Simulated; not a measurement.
**How far is PAW off for PaAs2?**

```xyz
6
Lattice="3.9680 0.0000 0.0000 0.0000 3.9680 0.0000 0.0000 0.0000 8.1270" Properties=species:S:1:pos:R:3 pbc="T T T"
Pa    0.0000    1.9840    5.9733
Pa    1.9840    0.0000    2.1537
As    0.0000    1.9840    2.6819
As    1.9840    0.0000    5.4451
As    0.0000    0.0000    0.0000
As    1.9840    1.9840    0.0000
```

Atoms are numbered in the order listed.

The conventional cell has a = 3.968 Å, b = 3.968 Å, c = 8.127 Å, α = 90.00°, β = 90.00°, γ = 90.00°. Around Pa (atom 1) lie 8 As at 2.86 to 2.93 Å. Around As (atom 3) lie 4 Pa at 2.86 Å. As (atom 5) has 4 As at 2.81 Å and 4 Pa at 2.93 Å as nearest neighbours.

The geometry is COD entry 8000223, unchecked; take it as a test cell.

Where the f shell is localised, expect the real compound to differ from this run without U.

No spin–orbit coupling, which matters for the heavy atoms here.

Levels of theory: DFT, PBE, PAW with the program's default frozen-core files, scalar-relativistic; DFT, PBE, all-electron PAW with datasets made for the crystal, scalar-relativistic; DFT, PBE, all-electron LAPW, scalar-relativistic.

For PAW: a Γ-centred 8×8×4 k mesh, Fermi–Dirac smearing of 0.08 eV, cutoff 420 eV, no spin polarisation. The crystal-made all-electron datasets (AE datasets) take a cutoff of 320 eV at this cell. LAPW targets a basis error of 1 meV/atom. The runs share mesh, smearing and spin set-up. Plane-wave (PAW) pressures include the program's estimate of the Pulay term.

Stress and pressure are positive in compression.

Levels count from the Fermi level.

```json
{"quantity": "pressure (GPa)", "PAW": "6.01", "AE datasets": "6.01", "LAPW": "6.02"}
{"quantity": "stress xx (GPa)", "PAW": "6.46", "AE datasets": "6.47", "LAPW": "6.47"}
{"quantity": "stress zz (GPa)", "PAW": "5.10", "AE datasets": "5.10", "LAPW": "5.11"}
{"quantity": "force on Pa1, z (eV/Å)", "PAW": "-1.237", "AE datasets": "-1.235", "LAPW": "-1.235"}
{"quantity": "force on As3, z (eV/Å)", "PAW": "1.239", "AE datasets": "1.240", "LAPW": "1.240"}
{"quantity": "highest filled level at Γ (eV)", "PAW": "-0.821", "AE datasets": "-0.824", "LAPW": "-0.824"}
{"quantity": "lowest empty level at Γ (eV)", "PAW": "0.092", "AE datasets": "0.090", "LAPW": "0.090"}
{"quantity": "highest filled level at X (eV)", "PAW": "-1.085", "AE datasets": "-1.086", "LAPW": "-1.086"}
{"quantity": "lowest empty level at X (eV)", "PAW": "0.450", "AE datasets": "0.451", "LAPW": "0.451"}
{"quantity": "highest filled level at Z (eV)", "PAW": "-0.148", "AE datasets": "-0.148", "LAPW": "-0.148"}
{"quantity": "lowest empty level at Z (eV)", "PAW": "0.661", "AE datasets": "0.662", "LAPW": "0.662"}
```

Run times: 3 timed runs behind this (inputs of 6 atoms) needed 47 s to 2.8 min of wall time each, on 2 threads (processor not recorded). The program was a development build.
